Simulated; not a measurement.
The system is LaC2.

```
CELL_PARAMETERS angstrom
-1.96700 1.96700 3.28600
1.96700 -1.96700 3.28600
1.96700 1.96700 -3.28600
ATOMIC_POSITIONS crystal
La 0.00000 0.00000 0.00000
C 0.59700 0.59700 0.00000
C 0.40300 0.40300 0.00000
```

| Quantity | Value |
| --- | --- |
| Program | unnamed code |
| Task | relaxation of cell and atoms |
| Functional | RPBE |
| Potentials or basis | built-in PAW |
| Cutoff | 420 eV (not typed: the program's choice for these potentials) |
| k mesh | 10 × 10 × 10 |
| Occupations | fermi-dirac, width 0.05 eV |
| Spin | no spin polarisation |

At the start: volume 16.95 Å³/atom.

Problem. Where does the relaxation end?

Solution. It ends after 7 steps and the volume is 17.55 Å³/atom (+3.5 %); space group I4/mmm (No. 139, to 0.05 Å).

The path:
```
step  energy change (eV)  largest force (eV/Å)  volume (Å³)
   1              0.0000                1.5330        50.86
   2             -0.0314                0.2034        52.90
   3             -0.0324                0.0285        52.66
   4             -0.0324                0.0012        52.62
   5             -0.0346                0.0005        52.62
   6             -0.0346                0.0031        52.65
   7             -0.0346                0.0031        52.65
```

Final structure:
```
La C
1.0
    -1.99602    1.99602    3.30402
     1.99602   -1.99602    3.30402
     1.99602    1.99602   -3.30402
La C
1 2
Direct
  0.00000 0.00000 0.00000
  0.59837 0.59837 0.00000
  0.40163 0.40163 0.00000
```

Caveat: the plane-wave basis is chosen anew once the cell has moved, so the energies of steps on either side of that aren't comparable; the PAW data sets come from PBE, with cores solved anew for the run's functional, which leaves a small shift of forces and pressure.

Timing: the RPBE cell relaxation behind this (3 atoms in its input) took 6.8 s (wall time) on 2 threads of AMD EPYC 9R45 (Zen 5), with a peak memory of 0.47 GiB. The command was `dft run input.yaml --threads 2 --pin off --max-ram 5632MiB --backend cpu --events-out ev --progress --plain --runs-dir out`. The host was shared, and the program was a development build.
